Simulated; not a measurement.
NaMgH4SO6F, one structure, two calculations

Cell: a computed structure from the Materials Project (it need not be an observed phase), taken as it stands.

```
CELL_PARAMETERS angstrom
5.75266 0.00000 0.00000
0.00000 7.26466 0.00000
-2.77669 0.00000 6.72153
ATOMIC_POSITIONS crystal
Na 0.36462 0.25000 0.80102
Na 0.63538 0.75000 0.19898
Mg 0.00000 0.00000 0.00000
Mg 0.00000 0.50000 0.00000
H 0.57121 0.56835 0.69873
H 0.57121 0.93165 0.69873
H 0.70537 0.09539 0.63339
H 0.70537 0.40461 0.63339
H 0.29463 0.59539 0.36661
H 0.29463 0.90461 0.36661
H 0.42879 0.06835 0.30127
H 0.42879 0.43165 0.30127
S 0.14542 0.75000 0.69100
S 0.85458 0.25000 0.30900
O 0.19700 0.58275 0.82122
O 0.19700 0.91725 0.82122
O 0.67163 0.04540 0.74683
O 0.67163 0.45460 0.74683
O 0.33609 0.75000 0.59193
O 0.11064 0.25000 0.45931
O 0.88936 0.75000 0.54069
O 0.66391 0.25000 0.40807
O 0.32837 0.95460 0.25317
O 0.32837 0.54540 0.25317
O 0.80300 0.08275 0.17878
O 0.80300 0.41725 0.17878
F 0.11777 0.25000 0.97877
F 0.88223 0.75000 0.02123
```

Sites (sets of like atoms) are named by element and the number of their first atom in this list.

First run. Level of theory: DFT, PBE, plane waves and PAW, scalar-relativistic, 420 eV cutoff, Γ-centred 4×3×3 k-points, Fermi–Dirac smearing 0.02 eV.

```csv
site,atom,V_zz (10²¹ V/m²),η
Na,1,-0.91,0.33
Mg,3,-0.85,0.74
H5,5,3.20,0.13
H7,7,3.45,0.13
S,13,-1.86,0.38
O15,15,13.83,0.15
O17,17,-13.35,0.83
O19,19,13.53,0.04
O20,20,13.02,0.05
F,27,3.67,0.61
```

Second run. The same atoms and settings, except that the functional is r2SCAN and the cutoff is 500 eV.

**Question.** Given the first result, estimate the second.

**Answer.** 

```json
{"site": "Na", "atom": "1", "V_zz": "-0.95", "η": "0.32", "change of V_zz": "-0.04"}
{"site": "Mg", "atom": "3", "V_zz": "-0.87", "η": "0.69", "change of V_zz": "-0.02"}
{"site": "H5", "atom": "5", "V_zz": "3.11", "η": "0.14", "change of V_zz": "-0.09"}
{"site": "H7", "atom": "7", "V_zz": "3.37", "η": "0.13", "change of V_zz": "-0.08"}
{"site": "S", "atom": "13", "V_zz": "-1.96", "η": "0.36", "change of V_zz": "-0.10"}
{"site": "O15", "atom": "15", "V_zz": "14.27", "η": "0.14", "change of V_zz": "+0.44"}
{"site": "O17", "atom": "17", "V_zz": "-13.74", "η": "0.82", "change of V_zz": "-0.39"}
{"site": "O19", "atom": "19", "V_zz": "14.07", "η": "0.03", "change of V_zz": "+0.54"}
{"site": "O20", "atom": "20", "V_zz": "13.42", "η": "0.05", "change of V_zz": "+0.40"}
{"site": "F", "atom": "27", "V_zz": "3.46", "η": "0.58", "change of V_zz": "-0.21"}
```

The largest change of V_zz is on O19, from 13.53 to 14.07. In per cent, |V_zz| changes by +4 on Na, +2 on Mg, -3 to -2 on H, +5 on S, +3 to +4 on O, -6 on F (all sites that start above 0.5).

The lattice is static: at room temperature water may turn and average the couplings of its hydrogen.
For the first run: The largest force is 0.3 eV/Å, so the atoms aren't at the calculated equilibrium and relaxing them would move these values.
For the second run: The largest force is 0.6 eV/Å, so the atoms aren't at the calculated equilibrium and relaxing them would move these values.

Timing: of two timed runs behind this (inputs of 28 atoms), the shorter took 37 s of wall time and the longer 73 s, on one thread of Arm Neoverse V2. Launch command: `dft run input.yaml --threads 1 --pin off --max-ram 2560MiB --backend cpu --events-out ev --progress --plain --runs-dir out`. The hosts were shared, and the program was a development build.
